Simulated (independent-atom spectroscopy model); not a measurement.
## Sr₂ZnN₂: microprobe k-ratios

Material: Sr₂ZnN₂, density 4.637 g/cm³ (from a cell in the Crystallography Open Database). Simulated microprobe data: single-scattering Monte Carlo (8000 tracks, Dirac elastic cross sections, Joy-Luo stopping), k-ratios against notional pure-element standards, absorption on the way out, no fluorescence or Coster-Kronig feeding. H to Be give no line. Absorption of lines under 1 keV comes from tables that are poor there, so their k-ratios are uncertain by tens of per cent; lines near an edge of the matrix are ill-defined too.

Input settings:

```yaml
task: "epma"
elements: ["Sr", "Zn", "N"]
counts: [2, 1, 2]
density: 4.637   # g/cm^3
beam_energy: 15.0   # keV
take_off_angle: 40   # deg
```

Beam 15 keV at normal incidence, take-off angle 40°.

```
 line  mass share (%)  k-ratio  k / mass fraction  escaping fraction  mean depth (nm)
Sr Lα            65.2    0.547               0.84               0.71              370
Zn Kα            24.3    0.246               1.01               0.99              220
 N Kα            10.4   0.0206               0.20               0.09              410
```

Run: 0.54 s of CPU time on 1 thread of Intel(R) Xeon(R) Processor @ 2.60GHz (shared host), peak memory 0.87 GiB. The time includes the standards where they had not yet been cached.
